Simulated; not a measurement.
# NbW: the effect of functional

Crystal: NbW.

```xyz
2
Lattice="1.6174 -2.2736 0.0000 1.6174 2.2736 0.0000 0.0000 0.0000 4.5985" Properties=species:S:1:pos:R:3 pbc="T T T"
W     1.6174    0.0000    2.2992
Nb    0.0000    0.0000    0.0000
```

The cell comes from a database or a generator and needn't be the stable form of this composition.

Alike in all runs:

| Item | Value |
| --- | --- |
| Program | unnamed code |
| Task | equation of state |
| Potentials or basis | built-in PAW |
| k mesh | 10 × 10 × 6 |
| Occupations | fermi-dirac, width 0.05 eV |
| Spin | no spin polarisation |

Question: One run gave: V0 of scaled cells 16.12 Å³/atom; B0 262 GPa. Which functional did it use?
A. LDA
B. PBEsol
C. r2SCAN

Answer: A.

| functional | cutoff | V0 of scaled cells (Å³/atom) | B0 (GPa) |
| --- | --- | --- | --- |
| PBEsol | 420 eV | 16.43 | 250 |
| LDA | 420 eV | 16.12 | 262 |
| r2SCAN | 500 eV | 16.76 | 242 |

Caveats: the cell was scaled at fixed shape and fractional positions, which overstates the stiffness of a crystal with free parameters, most of all of layers and chains; the PAW data sets come from PBE, with cores solved anew for the run's functional, which leaves a small shift of forces and pressure.

Not every run made on this cell is shown here.

Wall time of the runs with 2 atoms in the input: LDA equation of state, 25 s on one thread of Intel Xeon at 2.3 GHz; r2SCAN equation of state, 26 s on 2 threads of Intel Xeon 6975P-C (Granite Rapids); PBEsol equation of state, 28 s on one thread of Intel Xeon at 2.3 GHz. The times give a sense of scale, and aren't a controlled comparison. The hosts were shared, so the times are rough. The program was a development build.
